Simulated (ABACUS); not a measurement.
Crystal: TlBr.

```
Tl Br
1.0
     0.00000    3.34204    3.34204
     3.34204    0.00000    3.34204
     3.34204    3.34204    0.00000
Tl Br
1 1
Direct
  0.00000 0.00000 0.00000
  0.50000 0.50000 0.50000
```

The cell comes from a database or a generator and needn't be the stable form of this composition.

```yaml
Program: ABACUS 3.10.1
Task: single point
Functional: PBE
Potentials_or_basis: PseudoDojo NC SR 0.4.1 PBE standard
Cutoff: 1361 eV
Density_cutoff: 5442 eV
Basis: DZP LCAO (the cutoffs set its grid)
k_mesh: 7 × 7 × 7
Occupations: fermi-dirac, width 0.05 eV
Spin: no spin polarisation
```

On this cell: pressure 1.0 GPa; largest force zero by symmetry; band gap on the k mesh 2.52 eV, direct.

The same run follows on a disturbed copy (atoms moved at random, drawn with an rms of 0.05 Å):

```
Tl Br
1.0
     0.00000    3.34204    3.34204
     3.34204    0.00000    3.34204
     3.34204    3.34204    0.00000
Tl Br
1 1
Direct
  0.00251 0.00106 0.99407
  0.48750 0.50666 0.49546
```

Task: What does the disturbed cell give?

Result: The energy moves by +0.8 meV/atom; pressure 1.0 GPa; largest force 0.055 eV/Å; band gap on the k mesh 2.52 eV, direct.

Forces in eV/Å, atoms in the order of the input:
```
Tl   0.021 -0.042 -0.029
Br  -0.021  0.042  0.029
```

Caveats: the atomic orbitals were generated for these runs and aren't a published set; spin-orbit coupling is left out, which as a rule narrows the gap of such compounds by several tenths of an eV; an odd mesh through Γ misses points on the zone boundary, where band edges often lie; the basis of atomic orbitals isn't converged, which shifts pressures, moduli and gaps.

Time and hardware: of two timed runs behind this (PBE single point; inputs of 2 atoms), the shorter needed 3.5 s of wall time and the longer 5.1 s, on 4 MPI ranks of Intel Xeon at 2.6 GHz (Ice Lake). Launch command: `OMP_NUM_THREADS=1 mpirun -np 4 abacus > log`. The hosts were shared with other jobs, which can slow a run.
